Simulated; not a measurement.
Working through cell relaxations under several functionals of YAs, space group Fm-3m

Program: the Python package of the program (0.2.0).

Notebook, run cell by cell (the value of a cell's last expression is shown):

**Cell 1**
```python
from dataclasses import dataclass

import dft as az
import numpy as np


@dataclass(frozen=True)
class Options:
    k_spacing: float = 0.22
    smearing_width: float = 0.1
```

**Cell 2**
```python
settings = Options()
```

**Cell 3**
```python
def edges_and_angles(cell):
    cell = np.asarray(cell)
    a, b, c = np.linalg.norm(cell, axis=1)
    cosines = cell[1] @ cell[2] / (b * c), cell[0] @ cell[2] / (a * c), cell[0] @ cell[1] / (a * b)
    return (a, b, c, *np.degrees(np.arccos(cosines)))

crystal = (
    az.Lattice.from_parameters(4.10829, 4.10829, 4.10829, alpha=60.0, beta=60.0, gamma=60.0)
    .atom('Y', (0.5, 0.5, 0.5))
    .atom('As', (0.0, 0.0, 0.0))
)

calc = (
    crystal.calculation()
    .kpoints(spacing=settings.k_spacing)
    .occupations(az.OccupationsMethod.FERMI_DIRAC, width=settings.smearing_width)
    .relax(cell=True)
)
```

**Cell 4**
```python
levels = [('pbesol', 'd3bj'), ('blyp', 'd3bj'), ('lda', 'none')]
print('level            a       b       c    alpha   beta  gamma  V/atom  steps')
for name, dispersion in levels:
    seen = []
    run = calc.functional(name, dispersion=dispersion).session().plan()
    done = run.execute(on_event=lambda e: seen.append(e) if e['event'] == 'relax_step' else None)
    cell = done.lattice.cell_ang
    label = name if dispersion == 'none' else f'{name}+{dispersion}'
    print('{:13s} {:7.4f} {:7.4f} {:7.4f} {:6.2f} {:6.2f} {:6.2f}'.format(label, *edges_and_angles(cell)), f'{abs(np.linalg.det(cell)) / len(done.lattice.sites):7.3f} {len(seen):5d}')
```
Output:
```text
level            a       b       c    alpha   beta  gamma  V/atom  steps
DeckWarning: basis.ecutwfc = 420 eV, auto-derived from the records' recommended cutoffs: set by Y (normal level)
pbesol+d3bj    4.0159  4.0159  4.0159  60.00  60.00  60.00  22.899     6
blyp+d3bj      4.0650  4.0650  4.0650  60.00  60.00  60.00  23.748     5
lda            4.0287  4.0287  4.0287  60.00  60.00  60.00  23.118     5
```

From smallest to largest: PBEsol+D3BJ (22.90 Å³ an atom, -6.6 % against the start), LDA (23.12 Å³ an atom, -5.7 % against the start) and BLYP+D3BJ (23.75 Å³ an atom, -3.1 % against the start). The spread is 3.7 % in volume.

Reading the output:
- Forces vanish by symmetry, so the ions can't move, and the end may be a saddle.
- BLYP and dispersion corrections can be off by several per cent in the lattices of metals, and by several GPa in the pressure at a fixed cell.
- For a metal this k-point mesh is coarse: on a finer one energies can move by several to tens of meV an atom and pressures by half a GPa or more, differences at one mesh by less.
- Edges and angles are those of the cell as typed, here a primitive one, not of the conventional cell.
- Of the deposited cell: the entry's cell lengths or inner coordinates differ somewhat from later room-temperature determinations.
- The starting cell is as deposited in a crystallographic database; the results hold for this polymorph, which needn't be the stable one.
- Warnings are shown shortened and without file and line.
- The whole script took 21 s on 1 thread of Arm Neoverse V2, with other jobs on the host, peak memory 0.44 GiB.
